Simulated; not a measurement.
The system is InGaN2.

```
In Ga N
1.0
     3.39929    0.00000    0.00000
    -1.69964    2.94387    0.00000
     0.00000    0.00000    5.55161
In Ga N
1 1 2
Direct
  0.00000 0.00000 0.99840
  0.66667 0.33333 0.49536
  0.00000 0.00000 0.60222
  0.66667 0.33333 0.14562
```

The cell comes from a database or a generator and needn't be the stable form of this composition.

Base run:

* Program: an electronic-structure code
* Functional: r2SCAN
* Potentials or basis: built-in PAW
* Cutoff: 500 eV (not typed: the program's choice for these potentials)
* k mesh: 9 × 9 × 5
* Occupations: fermi-dirac, width 0.05 eV
* Spin: no spin polarisation

Its results: band gap on the k mesh 0.54 eV, direct; pressure -4.8 GPa; largest force 0.053 eV/Å.

Task: The run is repeated on the same cell with these changes: functional from r2SCAN to LDA; cutoff from 500 eV (not typed: the program's choice for these potentials) to 420 eV (not typed: the program's choice for these potentials). What comes out?

Result: Band gap on the k mesh 0.22 eV, direct; pressure -9.4 GPa; largest force 0.063 eV/Å.

r2SCAN gives the wider gap, since meta-GGAs in the generalised Kohn-Sham scheme recover part of the derivative discontinuity.

Caveats: spin-orbit coupling is left out, which moves the levels of the heavy elements; the PAW data sets come from PBE, with cores solved anew for the run's functional, which leaves a small shift of forces and pressure.

Wall times with 4 atoms in the input: LDA band structure, 5 s; r2SCAN band structure, 7.7 s. They ran on 2 threads of Intel Xeon 6975P-C (Granite Rapids). Launch command: `dft run input.yaml --threads 2 --pin off --max-ram 5632MiB --backend cpu --events-out ev --progress --plain --runs-dir out`. The times give a sense of scale, and aren't a controlled comparison. The hosts were shared, so the times are rough. The program was a development build.
